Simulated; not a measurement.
The system is LaTe2.

```
La Te
1.0
     4.55600    0.00000    0.00000
     0.00000    4.55600    0.00000
     0.00000    0.00000    9.17600
La Te
2 4
Direct
  0.00000 0.50000 0.72500
  0.50000 0.00000 0.27500
  0.00000 0.50000 0.36200
  0.50000 0.00000 0.63800
  0.50000 0.50000 0.00000
  0.00000 0.00000 0.00000
```

```yaml
Program: an electronic-structure code
Task: relaxation of cell and atoms
Functional: PBE
Dispersion: D4
Potentials_or_basis: built-in PAW
Cutoff: "420 eV (not typed: the program's choice for these potentials)"
k_mesh: 6 × 6 × 3
Occupations: fermi-dirac, width 0.05 eV
Spin: no spin polarisation
```

At the start: volume 31.74 Å³/atom.

Problem. Where does the relaxation end?

Solution. It ends after 4 steps and the volume is 30.99 Å³/atom (-2.4 %); space group P4/nmm (No. 129, to 0.05 Å).

Step by step:
```tsv
step	energy change (eV)	largest force (eV/Å)	volume (Å³)
1	0.0000	0.1302	190.47
2	-0.0152	0.0969	182.95
3	-0.0259	0.0033	185.96
4	-0.0254	0.0030	185.96
```

Final structure:
```
La Te
1.0
     4.51421    0.00000    0.00000
     0.00000    4.51421    0.00000
     0.00000    0.00000    9.12550
La Te
2 4
Direct
  0.00000 0.50000 0.72635
  0.50000 0.00000 0.27365
  0.00000 0.50000 0.36512
  0.50000 0.00000 0.63488
  0.50000 0.50000 0.00000
  0.00000 0.00000 0.00000
```

Caveat: the plane-wave basis is chosen anew once the cell has moved, so the energies of steps on either side of that aren't comparable; pairwise dispersion overbinds metals, which lowers pressure and volume.

The PBE+D4 cell relaxation behind this (6 atoms in its input) took 14 s (wall time) on 2 threads of Intel Xeon Platinum 8488C (Sapphire Rapids), with a peak memory of 0.65 GiB. The command was `dft run input.yaml --threads 2 --pin off --max-ram 5632MiB --backend cpu --events-out ev --progress --plain --runs-dir out`. The host was shared with other jobs. The program was a development build.
